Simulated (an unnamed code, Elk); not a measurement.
# Sc: levels along high-symmetry lines

```xyz
2
Lattice="3.3088 0.0000 0.0000 -1.6544 2.8655 0.0000 0.0000 0.0000 5.2680" Properties=species:S:1:pos:R:3 pbc="T T T"
Sc    0.0000    1.9103    1.3170
Sc    1.6544    0.9552    3.9510
```

Atoms are numbered in the order listed.

The cell is COD entry 9011704, as deposited and not checked against the literature; nothing was relaxed.

Computed with DFT, PBE, all-electron APW+lo, Dirac cores, scalar-relativistic bands in Elk 11.2.3 with local patches.

Settings: a Γ-centred 10×10×6 k mesh, Fermi–Dirac smearing of 0.0816 eV, R·Kmax = 8 on the mean sphere radius, lmax = 10, no spin polarisation; the unnamed code's LAPW agrees with Elk's plain run of this crystal in finding no gap (where the two part, Elk's levels and gaps are left out).

Points in fractions of the reciprocal vectors of this cell: Γ (0, 0, 0), M (0.5, 0, 0), K (0.333, 0.333, 0), A (0, 0, 0.5), L (0.5, 0, 0.5), H (0.333, 0.333, 0.5). The path joins them by straight lines in the order Γ–M–K–Γ–A–L–H–A–L; legs that retrace an earlier one aren't tabulated. Energies are in eV from the Fermi level.

List the levels at M between -5 and 5 eV.

-1.59, -1.03, -0.68, -0.30, 1.21, 1.41, 1.76, 3.74, 3.92, 3.94, 4.38, 4.82.

List the levels at H between -5 and 5 eV.

-0.39 (×2), -0.12 (×2), 0.25 (×2), 2.33 (×2), 3.59 (×2).

List the levels at A between -5 and 5 eV.

-3.63 (×2), 0.89 (×2), 1.54 (×4), 3.30 (×4).

What is the band gap?

none: bands cross the Fermi level, a metal.

Wall time with 2 atoms in the input: unnamed code, 8.1 s, on one thread (processor not recorded). The unnamed code was a development build.
